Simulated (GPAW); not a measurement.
Crystal: YbB6.

```xyz
7
Lattice="4.1444 0.0000 0.0000 0.0000 4.1444 0.0000 0.0000 0.0000 4.1444" Properties=species:S:1:pos:R:3 pbc="T T T"
Yb    0.0000    0.0000    0.0000
B     2.0722    2.0722    3.2865
B     2.0722    2.0722    0.8579
B     2.0722    3.2865    2.0722
B     3.2865    2.0722    2.0722
B     2.0722    0.8579    2.0722
B     0.8579    2.0722    2.0722
```

- Program: GPAW 26.7.0
- Task: relaxation of cell and atoms
- Functional: PBE
- Potentials or basis: GPAW PAW data sets (gpaw-data 1.2.1)
- Cutoff: 800 eV
- Basis: pw
- k mesh: 5 × 5 × 5
- Occupations: fermi-dirac, width 0.05 eV
- Spin: collinear spin, ferromagnetic start
- Starting moments: [1.0, 0.0, 0.0, 0.0, 0.0, 0.0, 0.0] μB

At the start: pressure -0.0 GPa; volume 10.17 Å³/atom.

Where does the relaxation end?

Over 8 steps the energy falls by 19.1 meV/atom and the volume is 10.01 Å³/atom (-1.5 %); space group Pm-3m (No. 221, to 0.05 Å); moment 0.00 μB per cell.

The path:
| step | energy change (eV) | largest force (eV/Å) | pressure (GPa) | volume (Å³) |
| --- | --- | --- | --- | --- |
| 1 | 0.0000 | 1.6227 | -0.05 | 71.18 |
| 2 | -0.1260 | 0.1529 | -2.16 | 71.18 |
| 3 | -0.1284 | 0.0019 | -2.19 | 71.12 |
| 4 | -0.1296 | 0.0560 | -2.03 | 71.01 |
| 5 | -0.1326 | 0.1374 | -1.18 | 70.57 |
| 6 | -0.1339 | 0.1037 | -0.39 | 70.22 |
| 7 | -0.1340 | 0.0268 | 0.01 | 70.07 |
| 8 | -0.1339 | 0.0024 | 0.02 | 70.08 |

Final structure:
```
CELL_PARAMETERS angstrom
4.12292 0.00000 0.00000
0.00000 4.12292 0.00000
0.00000 0.00000 4.12292
ATOMIC_POSITIONS crystal
Yb 0.00000 0.00000 0.00000
B 0.50000 0.50000 0.79947
B 0.50000 0.50000 0.20053
B 0.50000 0.79947 0.50000
B 0.79947 0.50000 0.50000
B 0.50000 0.20053 0.50000
B 0.20053 0.50000 0.50000
```

Caveat: one-centre terms of the f shell are cut off; each step starts from the last one's moments, so a moment once lost doesn't come back; the real-space grid changes only in steps as the cell moves; without U or exact exchange the f levels are misplaced, which can shift volumes.

The PBE cell relaxation behind this (7 atoms in its input) needed 9.9 min on one thread of Arm Neoverse V1. The host was shared, so the time is rough.
